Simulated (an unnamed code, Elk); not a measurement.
## SnIr: Fourier components of the all-electron density

```
CELL_PARAMETERS angstrom
3.98000 0.00000 0.00000
-1.99000 3.44678 0.00000
0.00000 0.00000 5.63000
ATOMIC_POSITIONS crystal
Sn 0.33333 0.66667 0.25000
Sn 0.66667 0.33333 0.75000
Ir 0.00000 0.00000 0.00000
Ir 0.00000 0.00000 0.50000
```

Atom numbers follow the list: Sn1, Sn2, Ir3, Ir4.

The geometry is COD entry 1538816, unchecked; take it as a test cell. It differs from other determinations.

Spin–orbit coupling is left out, though it moves levels of the heavy atoms by tenths of an eV or more.

Computed with DFT, PBE, all-electron APW+lo, Dirac cores, scalar-relativistic bands (Elk 11.2.3 with local patches).

The runs use a Γ-centred 10×10×6 k mesh, Fermi–Dirac smearing of 0.0816 eV, R·Kmax = 8 on the mean sphere radius, lmax = 10, no spin polarisation; the unnamed code's LAPW agrees with Elk's plain run of this crystal in finding no gap (where the two part, Elk's levels and gaps are left out).

|F| is in electrons for the cell listed above (4 atoms), for atoms at rest (no thermal factor, no anomalous dispersion); h k l refer to that cell's reciprocal vectors, one member of each set of equal d and |F|.

```csv
h k l,count,d (Å),sin θ/λ (1/Å),F modulus (e)
0 0 1,2,5.6300,0.089,0.00
0 1 0,6,3.4468,0.145,95.73
0 1 -1,12,2.9396,0.170,72.84
0 0 2,2,2.8150,0.178,50.80
0 1 2,12,2.1803,0.229,?
1 -2 0,6,1.9900,0.251,196.81
0 0 3,2,1.8767,0.266,0.00
2 -1 -1,12,1.8762,0.266,0.00
2 0 0,6,1.7234,0.290,81.20
1 0 -3,12,1.6482,0.303,59.95
2 -2 -1,12,1.6479,0.303,59.88
2 -1 -2,12,1.6250,0.308,45.49
2 0 2,12,1.4698,0.340,?
0 0 4,2,1.4075,0.355,172.18
1 1 -3,12,1.3653,0.366,0.00
1 -1 4,12,1.3030,0.384,73.77
1 2 0,12,1.3028,0.384,73.62
0 2 3,12,1.2694,0.394,52.45
2 -3 -1,24,1.2692,0.394,52.46
3 -1 2,24,1.1823,0.423,128.84
2 -1 4,12,1.1491,0.435,155.56
0 3 0,6,1.1489,0.435,?
0 0 5,2,1.1260,0.444,0.00
0 3 -1,12,1.1257,0.444,0.06
2 -2 -4,12,1.0901,0.459,68.18
0 1 -5,12,1.0703,0.467,47.28
3 -1 3,24,1.0702,0.467,47.37
0 3 2,12,1.0637,0.470,40.10
4 -2 0,6,0.9950,0.503,143.17
2 -1 5,12,0.9800,0.510,0.00
```

(1) Fill in the row 2 0 2.

(2) Fill in the row 0 1 2.

(3) Fill in the row 0 3 0.

(4) What is F(000)?

Answers

(1) |F| = 142.79 e.

(2) |F| = 164.18 e.

(3) |F| = 155.43 e.

(4) The number of electrons in the cell, 254.

Wall-clock with 4 atoms in the input: unnamed code, 2.8 min, on one thread (processor not recorded). The unnamed code was a development build.
